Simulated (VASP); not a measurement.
# BN (F-43m) in VASP: a series of runs, part 2 of 2

VASP 6.6.1. The steps go on from the part before.

### Step 3. Relaxation of cell and atoms, LDA

Contents of INCAR:

```
SYSTEM = BN
  PREC = Accurate
  ENCUT = 600
  EDIFF = 1E-6
  ISMEAR = 0
  SIGMA = 0.02
  LREAL = .FALSE.
  LASPH = .TRUE.
  NELM = 80
  ALGO = Normal
  ISIF = 3
  LWAVE = .FALSE.
  LCHARG = .FALSE.
  GGA = CA
  IBRION = 2
  NSW = 100
  EDIFFG = -0.005
```

Contents of KPOINTS:

```
regular mesh
0
G
  12 12 12
  0 0 0
```

Contents of POSCAR:

```
BN
1.0
    0.0000000000      1.7905521938      1.7905521938
    1.7905521938      0.0000000000      1.7905521938
    1.7905521938      1.7905521938      0.0000000000
B N
1 1
Direct
    0.0000000000      0.0000000000      0.0000000000
    0.7500000000      0.7500000000      0.7500000000
```

Potentials or basis: VASP PAW LDA potentials, release 64 (B, N).

The run is started by

```bash
cat potpaw_LDA.64/B/POTCAR potpaw_LDA.64/N/POTCAR > POTCAR
mpirun -np 1 vasp_std > vasp.out
```

OUTCAR:

```text
SYSTEM = BN
   PREC = Accurate
   ENCUT = 600
   EDIFF = 1E-6
   ISMEAR = 0
   LREAL = .FALSE.
   LASPH = .TRUE.
   NELM = 80
   ISIF = 3
   GGA = CA
   IBRION = 2
   NSW = 100
   EDIFFG = -0.005

 ion  position               nearest neighbor table
   1  0.000  0.000  0.000-   2 1.55   2 1.55   2 1.55   2 1.55
   2  0.750  0.750  0.750-   1 1.55   1 1.55   1 1.55   1 1.55

  LATTYP: Found a face centered cubic cell.
 ALAT       =     3.5811043876

  Lattice vectors:

 A1 = (   0.0000000000,   1.7905521938,   1.7905521938)
 A2 = (   1.7905521938,   0.0000000000,   1.7905521938)
 A3 = (   1.7905521938,   1.7905521938,   0.0000000000)

Analysis of symmetry for initial positions (statically):
=====================================================================
 Subroutine PRICEL returns:
 Original cell was already a primitive cell.

 Routine SETGRP: Setting up the symmetry group for a
 face centered cubic supercell.

 Subroutine GETGRP returns: Found 24 space group operations
 (whereof 24 operations were pure point group operations)
 out of a pool of 48 trial point group operations.

The static configuration has the point symmetry T_d .

Analysis of symmetry for dynamics (positions and initial velocities):
=====================================================================
 Subroutine PRICEL returns:
 Original cell was already a primitive cell.

 Routine SETGRP: Setting up the symmetry group for a
 face centered cubic supercell.

 Subroutine GETGRP returns: Found 24 space group operations
 (whereof 24 operations were pure point group operations)
 out of a pool of 48 trial point group operations.

The dynamic configuration has the point symmetry T_d .

 Subroutine INISYM returns: Found 24 space group operations
 (whereof 24 operations are pure point group operations),
 and found     1 'primitive' translations

[... 126 lines left out ...]
 non-spin polarized calculation
 Gauss-broadening in eV      SIGMA  =   0.02
  energy-cutoff  :      600.00
  volume of cell :       11.48
 maximum number of plane-waves:       392
   NGX = 11   NGY = 11   NGZ = 11

--------------------------------------- Ionic step        1  -------------------------------------------

 number of electron       7.9999999 magnetization

 Free energy of the ion-electron system (eV)
  ---------------------------------------------------
  ext. energy  EPLUGINS =         0.00000000
  ---------------------------------------------------
  free energy    TOTEN  =       -19.41632933 eV

  energy without entropy =      -19.41632933  energy(sigma->0) =      -19.41632933

------------------------ aborting loop because EDIFF is reached ----------------------------------------

  FORCE on cell =-STRESS in cart. coord.  units (eV):
  Direction    XX          YY          ZZ          XY          YZ          ZX
  --------------------------------------------------------------------------------------
  -------------------------------------------------------------------------------------
  Total        0.0412317      0.0412317      0.0412317      0.0000000     -0.0000000      0.0000000
  in kB        5.7537548      5.7537548      5.7537548      0.0000000     -0.0000000      0.0000000
  external PRESSURE =       5.7537548 kB  Pullay stress =       0.0000000 kB
[... 59 lines left out ...]
--------------------------------------- Ionic step        3  -------------------------------------------

 number of electron       7.9999999 magnetization

 Free energy of the ion-electron system (eV)
  ---------------------------------------------------
  ext. energy  EPLUGINS =         0.00000000
  ---------------------------------------------------
  free energy    TOTEN  =       -19.41635542 eV

  energy without entropy =      -19.41635542  energy(sigma->0) =      -19.41635542

 E-fermi :   7.8742     XC(G=0): -13.2344

 val. band max:        7.7282834771   @ k =   0.0000   0.0000   0.0000
 cond. band min:      12.1032940973   @ k =   0.5000   0.5000   0.0000
 fundamental gap:      4.3750106202
 Fermi energy:         7.8742210043

 k-point     1 :       0.0000    0.0000    0.0000
  band No.  band energies     occupation
      1     -12.6485      2.00000
      2       7.7283      2.00000
      3       7.7283      2.00000
      4       7.7283      2.00000
      5      16.5382      0.00000
      6      16.5382      0.00000
      7      16.5382      0.00000
      8      18.6082      0.00000
[... 243 lines left out ...]
 k-point    24 :      -0.4167    0.1667    0.0000
  band No.  band energies     occupation
      1      -7.8631      2.00000
      2      -2.5207      2.00000
      3       3.5224      2.00000
      4       5.0785      2.00000
      5      17.0482      0.00000
      6      20.0266      0.00000
      7      20.2477      0.00000
      8      23.5981      0.00000

 [... further k-points ...]

------------------------ aborting loop because EDIFF is reached ----------------------------------------

  FORCE on cell =-STRESS in cart. coord.  units (eV):
  Direction    XX          YY          ZZ          XY          YZ          ZX
  --------------------------------------------------------------------------------------
  -------------------------------------------------------------------------------------
  Total       -0.0017238     -0.0017238     -0.0017238      0.0000000      0.0000000      0.0000000
  in kB       -0.2402214     -0.2402214     -0.2402214      0.0000000      0.0000000      0.0000000
  external PRESSURE =      -0.2402214 kB  Pullay stress =       0.0000000 kB
[... 17 lines left out ...]
  FREE ENERGIE OF THE ION-ELECTRON SYSTEM (eV)
  ---------------------------------------------------
  free  energy   TOTEN  =       -19.4163554205 eV

  energy  without entropy=      -19.4163554205  energy(sigma->0) =      -19.41635542

 reached required accuracy - stopping structural energy minimisation
```

CONTCAR:

```text
BN
   1.00000000000000
     0.0000000000000000    1.7913816230405037    1.7913816230405037
     1.7913816230405037   -0.0000000000000000    1.7913816230405037
     1.7913816230405037    1.7913816230405037    0.0000000000000000
  B               N
     1     1
Direct
     0.0000000000000000    0.0000000000000000    0.0000000000000000
     0.7500000000000000    0.7500000000000000    0.7500000000000000

  0.00000000E+00  0.00000000E+00  0.00000000E+00
  0.00000000E+00  0.00000000E+00  0.00000000E+00
```

Run time: 8.8 s. Hardware: 1 thread of Intel Xeon 6975P-C (Granite Rapids), shared host; peak memory 0.11 GiB.

What came out:

* Free energy: -19.4164 eV
* Relaxed volume: 5.75 Å³/atom
* Relaxed cell: a = 2.533 Å, b = 2.533 Å, c = 2.533 Å, α = 60.00°, β = 60.00°, γ = 60.00°
* Space group after relaxing (to 0.05 Å): F-43m (No. 216)
* Energy gained by relaxing: 0.0 meV/atom
* Ionic steps: 3
* Pressure after relaxing: 0.0 GPa
* Band gap on the k mesh: 4.38 eV, indirect (least direct gap 8.81 eV)

Final structure:
```
B N
1.0
     0.00000    1.79138    1.79138
     1.79138    0.00000    1.79138
     1.79138    1.79138    0.00000
B N
1 1
Cartesian
  0.0000 0.0000 0.0000
  2.6871 2.6871 2.6871
```

A k mesh can miss the band edges. Expect the measured gap to be larger: semilocal functionals such as LDA lack the derivative discontinuity.

### Step 4. Single point, LDA

Contents of INCAR:

```
PREC = Accurate
ENCUT = 910
EDIFF = 1E-6
ISMEAR = 0
SIGMA = 0.02
LREAL = False
LASPH = True
NELM = 120
ALGO = Normal
ISIF = 2
LWAVE = False
LCHARG = False
NBANDS = 11
GGA_COMPAT = False
```

Contents of KPOINTS:

```
regular mesh
0
Gamma
  12 12 12
```

Contents of POSCAR:

```
BN
1.0
    0.0000000000      1.7902747013      1.7902747013
    1.7902747013      0.0000000000      1.7902747013
    1.7902747013      1.7902747013      0.0000000000
B N
1 1
Direct
    0.0000000000      0.0000000000      0.0000000000
    0.7500000000      0.7500000000      0.7500000000
```

Potentials or basis: VASP PAW LDA potentials, release 64 (B_h, N_h).

The run is started by

```bash
cat potpaw_LDA.64/B_h/POTCAR potpaw_LDA.64/N_h/POTCAR > POTCAR
mpirun -np 1 vasp_std > vasp.out
```

It took 11 s on 1 thread of Intel Xeon Platinum 8559C (Emerald Rapids), shared host; peak memory 0.14 GiB.

The run converged. Its results:

```yaml
Free_energy: -19.4195 eV
Pressure: 0.5 GPa
Band_gap_on_the_k_mesh: 4.38 eV, indirect (least direct gap 8.82 eV)
```

Levels at points of the mesh, in eV from the valence-band top:
| k point | band 1 | band 2 | band 3 | band 4 | band 5 | band 6 | band 7 | band 8 | band 9 |
| --- | --- | --- | --- | --- | --- | --- | --- | --- | --- |
| (0.00, 0.00, 0.00) | -20.40 | 0.00 | 0.00 | 0.00 | 8.82 | 8.82 | 8.82 | 10.91 | 25.04 |
| (0.50, 0.00, 0.00) | -15.98 | -10.98 | -2.00 | -2.00 | 10.59 | 10.73 | 10.73 | 15.31 | 23.50 |
| (0.50, 0.50, 0.00) | -14.56 | -9.07 | -5.07 | -5.07 | 4.38 | 9.31 | 18.14 | 18.14 | 21.00 |

Caveat: the cutoff is under 1.25 times the usual one of these potentials, so pressure, stress and relaxed cells hold a basis-set (Pulay) error.

### Step 5. Overview

| task | potentials or basis | cell | cutoff (eV) | second run | gap on the mesh (eV) | pressure (GPa) |
| --- | --- | --- | --- | --- | --- | --- |
| single point | VASP PAW LDA potentials, release 64 (B, N) | a = 2.532 Å, angles 60.0°, 2 atoms | 520 | - | 4.38 | 1.0 |
| relaxation of cell and atoms | VASP PAW LDA potentials, release 64 (B, N) | relaxed from a = 2.532 Å, angles 60.0°, 2 atoms | 600 | - | 4.38 | 0.0 |
| single point | VASP PAW LDA potentials, release 64 (B_h, N_h) | a = 2.532 Å, angles 60.0°, 2 atoms | 910 | hard_potentials | 4.38 | 0.5 |

Alike in all rows: level LDA; no spin polarisation; k mesh 12 × 12 × 12; smearing gaussian 0.02 eV.

Caveats: the cutoff is under 1.25 times the usual one of these potentials, so pressure, stress and relaxed cells hold a basis-set (Pulay) error (some runs).

Absolute energies hang on the potentials; compare differences alone.

### Step 6. Comparison with measurements

Step 2. Measured gap of BN: 6.4 eV (indirect; 300 K; a printed reference work, monograph). This calculation gives 4.38 eV (-2.02 eV). The value is that of LDA on a finite k mesh, which can miss the band edges, without temperature or zero-point motion. Semilocal functionals fall short of measured gaps as a rule.

Step 4. A measured gap of BN is 6.4 eV (indirect; 300 K; a printed reference work, monograph); the calculated 4.38 eV misses it by -2.02 eV. The value is that of LDA on a finite k mesh, which can miss the band edges, without temperature or zero-point motion. Semilocal functionals fall short of measured gaps as a rule.
